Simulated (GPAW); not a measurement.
Crystal: TaS2.

```
Ta S
1.0
     3.35000    0.00000    0.00000
    -1.67500    2.90119    0.00000
     0.00000    0.00000    5.86000
Ta S
1 2
Cartesian
  0.0000 0.0000 0.0000
  1.6750 0.9671 4.3950
  0.0000 1.9341 1.4650
```

- Program: GPAW 26.7.0
- Task: relaxation of cell and atoms
- Functional: revPBE
- Dispersion: D3(BJ)
- Potentials or basis: the program's PAW data sets (release 1.2.1) made for this functional
- Cutoff: 600 eV
- Basis: pw
- k mesh: 7 × 7 × 4
- Occupations: fermi-dirac, width 0.05 eV
- Spin: no spin polarisation

At the start: pressure 4.3 GPa; volume 18.98 Å³/atom.

Question: How do energy, volume and symmetry change on relaxing?

Answer: Over 29 steps the energy falls by 53.4 meV/atom and the volume is 17.66 Å³/atom (-7.0 %); space group P-3m1 (No. 164, to 0.05 Å).

Step by step:
| step | energy change (eV) | largest force (eV/Å) | pressure (GPa) | volume (Å³) |
| --- | --- | --- | --- | --- |
| 1 | 0.0000 | 1.3693 | 4.33 | 56.95 |
| 2 | -0.0405 | 1.0368 | 2.25 | 57.25 |
| 3 | -0.0816 | 0.4923 | -1.06 | 57.69 |
| 4 | -0.0908 | 0.0728 | -4.25 | 57.98 |
| 5 | -0.0927 | 0.0503 | -4.08 | 57.90 |
| 6 | -0.0962 | 0.0072 | -3.74 | 57.76 |
| 7 | -0.1008 | 0.0536 | -3.26 | 57.55 |
| 8 | -0.1056 | 0.1267 | -2.67 | 57.28 |
| 9 | -0.1102 | 0.2048 | -2.01 | 56.97 |
| 10 | -0.1143 | 0.2779 | -1.34 | 56.64 |
| 11 | -0.1180 | 0.3351 | -0.75 | 56.30 |
| 12 | -0.1223 | 0.3691 | -0.25 | 55.94 |
| 13 | -0.1275 | 0.3667 | 0.07 | 55.57 |
| 14 | -0.1338 | 0.3166 | 0.13 | 55.21 |
| 15 | -0.1406 | 0.2147 | -0.09 | 54.87 |
| 16 | -0.1463 | 0.0728 | -0.52 | 54.52 |
| 17 | -0.1500 | 0.0632 | -0.88 | 54.12 |
| 18 | -0.1529 | 0.1386 | -0.84 | 53.62 |
| 19 | -0.1559 | 0.1271 | -0.24 | 53.04 |
| 20 | -0.1574 | 0.0392 | 0.80 | 52.43 |
| 21 | -0.1575 | 0.0401 | 0.77 | 52.44 |
| 22 | -0.1578 | 0.0417 | 0.70 | 52.47 |
| 23 | -0.1582 | 0.0437 | 0.62 | 52.52 |
| 24 | -0.1586 | 0.0452 | 0.51 | 52.58 |
| 25 | -0.1591 | 0.0455 | 0.39 | 52.64 |
| 26 | -0.1595 | 0.0437 | 0.28 | 52.72 |
| 27 | -0.1598 | 0.0388 | 0.17 | 52.79 |
| 28 | -0.1600 | 0.0293 | 0.07 | 52.88 |
| 29 | -0.1601 | 0.0132 | 0.00 | 52.97 |

Final structure:
```
CELL_PARAMETERS angstrom
3.30024 0.00000 0.00000
-1.65012 2.85810 0.00000
0.00000 0.00000 5.61575
ATOMIC_POSITIONS crystal
Ta 0.00000 0.00000 0.00000
S 0.66667 0.33333 0.72240
S 0.33333 0.66667 0.27760
```

Caveat: the real-space grid changes only in steps as the cell moves.

Time and hardware: the revPBE+D3(BJ) cell relaxation behind this (3 atoms in its input) took 4.1 min of wall time on one thread of Intel Xeon 6975P-C (Granite Rapids). The host was shared, so the time is rough.
